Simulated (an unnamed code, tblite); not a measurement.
# TlBiTe₂ with GFN1-xTB from a Python script

These are simulated results from tblite 0.8.0, not measurements. The cell began as a measured structure and was relaxed with r2SCAN in plane waves (unnamed code). All runs are without spin polarisation.

It is trigonal, R-3m (No. 166); conventional cell a = 4.555 Å, c = 23.817 Å, 35.66 Å³ an atom. Tl is surrounded by 6 Te at 3.43 Å; Bi is surrounded by 6 Te at 3.17 Å; Te is surrounded by 3 Bi at 3.17 Å and 3 Tl at 3.43 Å.

tblite solves periodic systems at the zone centre alone, so the script builds a cluster of 3×3×1 conventional cells (108 atoms), which folds in a coarse mesh of k points.

run.py reads:

```python
import json
from ase import Atoms
from ase.build import make_supercell
from ase.units import Bohr, GPa, Hartree
from tblite.interface import Calculator

atoms = Atoms(['Tl', 'Bi', 'Te', 'Te'],
              cell=[[2.277387, 1.31485, 7.938856], [-2.277387, 1.31485, 7.938856], [-0.0, -2.6297, 7.938856]],
              scaled_positions=[[0.0, 0.0, 0.0], [0.5, 0.5, 0.5], [0.759133, 0.759133, 0.759133], [0.240867, 0.240867, 0.240867]],
              pbc=True)
cluster = make_supercell(atoms, [[3, -3, 0], [0, 3, -3], [1, 1, 1]])
calc = Calculator('GFN1-xTB', cluster.numbers, cluster.positions / Bohr, lattice=cluster.cell[:] / Bohr, periodic=cluster.pbc)
calc.set('temperature', 0.02 / Hartree)
calc.set('max-iter', 150)
res = calc.singlepoint()
levels = res.get('orbital-energies') * Hartree
nv = round(res.get('orbital-occupations').sum() / 2)
cells = len(cluster) // len(atoms)
out = {'energy_per_cell': res.get('energy') * Hartree / cells, 'homo': levels[nv - 1], 'lumo': levels[nv],
       'stress': (-res.get('virial') * Hartree / cluster.get_volume() / GPa).tolist(), 'charges': res.get('charges')[:len(atoms)].tolist(), 'electrons': 2 * nv / cells}
json.dump(out, open('results.json', 'w'))
for key, value in out.items():
    print(key, value)
```

Command: `python run.py`.

What it printed:

```
------------------------------------------------------------
  cycle        total energy    energy error   density error
------------------------------------------------------------
      1     -293.1686248315  -2.9226401E+02   7.7683490E-01
      2     -296.4887875547  -3.3201627E+00   5.7930017E-01
      3     -302.4253159398  -5.9365284E+00   2.1730582E-01
      4     -303.0828264254  -6.5751049E-01   3.9399444E-02
      5     -303.1269446813  -4.4118256E-02   9.5119525E-03
      6     -303.1215533791   5.3913022E-03   1.8725207E-02
      7     -303.1261826665  -4.6292874E-03   1.5169083E-02
      8     -303.1305156422  -4.3329757E-03   4.6292115E-04
      9     -303.1305163444  -7.0218090E-07   1.7804891E-04
     10     -303.1305179850  -1.6405824E-06   1.2982603E-04
     11     -303.1305188410  -8.5597907E-07   6.7411004E-05
     12     -303.1305189226  -8.1579060E-08   3.6741629E-05
     13     -303.1305189477  -2.5120187E-08   9.5959651E-06
------------------------------------------------------------

energy_per_cell -305.50376173526587
homo -7.571777077164206
lumo -6.7847392292838204
stress [[-6.540221765587769, -8.822577121596954e-06, 4.525575174620944e-07], [-8.822577121626343e-06, -6.540232066366857, -5.743116260515355e-07], [4.5255751741790315e-07, -5.743116259335651e-07, -7.641076847944519]]
charges [0.06654514408999379, 0.5490940886323652, -0.3077873861415382, -0.307782333494281]
electrons 20.0
```

The cycle table is in hartree for the whole cluster, and the lines after it are in eV (the energy for one cell). The printed stress is in GPa and positive in compression, and the pressure is its mean diagonal.

GFN1-xTB gives a gap of 0.79 eV. On the same cell, plane-wave PBE (unnamed code, 6×6×6 k points and the special points) gives a gap of 0.40 eV and r2SCAN a gap of 0.66 eV; on shared hosts these took about 11 and 25 core-seconds on the 4-atom cell. Spin-orbit coupling, left out in all these runs, can cut or reorder the gap by tenths of an eV, up to about 1 eV with Pb or Bi. xTB was fitted to molecules, so gaps, charges and pressures of solids can be far off, and the gap also depends on the size of the cluster.

The same script was run on cells scaled at fixed shape and fractional coordinates:

| volume (Å³/atom) | energy (meV/atom) | pressure (GPa, positive in compression) | gap (eV) |
| --- | --- | --- | --- |
| 31.38 | -79.7 | 2.10 | 0.31 |
| 33.52 | -69.9 | -3.25 | 0.60 |
| 35.66 | 0.0 | -6.91 | 0.79 |
| 37.80 | 105.5 | -8.91 | 0.91 |
| 39.94 | 242.3 | -11.24 | 0.90 |

The pressure crosses zero near 32.2 Å³/atom, but the curve is too rough for a fit.

xTB was fitted mostly to molecules, and a small cluster samples few k points, so gaps, pressures and kinks along a curve can be far from a solid's.

Spin-orbit coupling is left out; in compounds of Pb, Bi, Tl or Hg it can lower a gap by up to about 1 eV, split its edges or invert the bands.
